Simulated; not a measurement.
## All-electron card of Rb3AuO

```xyz
5
Lattice="5.5010 0.0000 0.0000 0.0000 5.5010 0.0000 0.0000 0.0000 5.5010" Properties=species:S:1:pos:R:3 pbc="T T T"
Rb    2.7505    2.7505    0.0000
Rb    0.0000    2.7505    2.7505
Rb    2.7505    0.0000    2.7505
Au    0.0000    0.0000    0.0000
O     2.7505    2.7505    2.7505
```

Atom numbers follow the list: Rb1, Rb2, Rb3, Au4, O5.

The cell is COD entry 1510260, as deposited and not checked against the literature; nothing was relaxed.

Spin–orbit coupling is left out, though it moves levels of the heavy atoms by tenths of an eV or more.

Methods: DFT, PBE, all-electron LAPW, scalar-relativistic; DFT, PBE, PAW with the program's default frozen-core files, scalar-relativistic; DFT, PBE, all-electron PAW with datasets made for the crystal, scalar-relativistic.

For LAPW: a Γ-centred 4×4×4 k mesh, Fermi–Dirac smearing of 0.02 eV, basis error target 0.5 meV/atom, no spin polarisation. PAW takes a cutoff of 420 eV at this cell. The crystal-made all-electron datasets (AE datasets) take a cutoff of 240 eV at this cell. The runs share mesh, smearing and spin set-up. Values come from LAPW unless marked.

No spin–orbit coupling: at heavy atoms the gradients can be off by tens of per cent for that reason.

- Pressure at this cell: 1.05 GPa
- Volume per atom: 33.29 Å³

(1) Give the computed value. Band gap.

(2) Predict this quantity. Bader charges (from the PAW run).

(3) Predict this quantity. Field gradients Vzz (crystal-made datasets).

(4) Predict this quantity. Löwdin charges (with 0.30 e of the cell spilling out of the atomic basis, so their sizes and signs hang on that basis).

(5) Smallest direct gap on the path: what does the calculation give?

## Answers

(1) 0.12 eV, indirect from Γ to X (0, 0.5, 0) (so small a gap may close at points that the mesh and path miss).

(2) Rb1 +0.75, Au4 -0.82, O5 -1.43 e.

(3) Rb1 -18.10 (η = 0.00), Au4 0 (under 0.004), O5 0 (under 0.004) in 10²¹ V/m².

(4) Rb1 0.73, Au4 -0.60, O5 -1.29 e.

(5) 0.20 eV.

Cost: 3 timed runs behind this (inputs of 5 atoms) took 12 to 17 s of wall time each, on 2 threads (processor not recorded). The program was a development build.
